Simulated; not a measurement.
## TiH₈N₂F₆: field gradients at two levels of theory

Cell: a Materials Project structure (computed, not necessarily an observed phase), its atoms then relaxed with PBE in this cell.

Space group P-3m1 (No. 164); a = 5.8237, c = 4.8865 Å, γ = 120.00°.

```
site  Wyckoff  site symmetry       x       y       z
  Ti       1a           -3m.  0.0000  0.0000  0.0000
  H2       6i            .m.  0.1407  0.5704  0.2486
  H5       2d            3m.  0.6667  0.3333  0.4715
   N       2d            3m.  0.3333  0.6667  0.3178
   F       6i            .m.  0.8441  0.1559  0.2147
```

One atom of each set is listed.

First run. All values are calculated (DFT, PBE, plane waves and PAW, scalar-relativistic, 420 eV cutoff, Γ-centred 5×5×5 k-points, Fermi–Dirac smearing 0.02 eV), not measured.

| site | V_zz (10²¹ V/m²) | η |
| --- | --- | --- |
| Ti | 1.51 | 0.00 |
| H2 | 3.09 | 0.03 |
| H5 | 3.06 | 0.00 |
| N | -0.13 | 0.00 |
| F | 4.72 | 0.35 |

Second run. The same atoms and settings, except that the gradients are read without the response of the frozen cores to their surroundings (frozen_core: stored), which the first run includes.

(1) What does the second run give?

Answers

(1) 

```json
{"site": "Ti", "V_zz": "1.55", "η": "0.00", "change of V_zz": "+0.04"}
{"site": "H2", "V_zz": "3.09", "η": "0.03", "change of V_zz": "0.00"}
{"site": "H5", "V_zz": "3.06", "η": "0.00", "change of V_zz": "0.00"}
{"site": "N", "V_zz": "-0.14", "η": "0.00", "change of V_zz": "-0.01"}
{"site": "F", "V_zz": "4.84", "η": "0.35", "change of V_zz": "+0.12"}
```

The largest change of V_zz is on F, from 4.72 to 4.84. In per cent, |V_zz| changes by +3 on Ti, 0 on H, +2 on F (all sites that start above 0.5).

The lattice is static: at room temperature ammonium may turn and average the couplings of its hydrogen.

Cost: of two timed runs behind this (inputs of 17 atoms), the shorter needed 9 s of wall time and the longer 22 s, on one thread of AMD EPYC 7R13 (Zen 3). Launch command: `dft run input.yaml --threads 1 --pin off --max-ram 2560MiB --backend cpu --events-out ev --progress --plain --runs-dir out`. The hosts were shared with other jobs. The program was a development build.
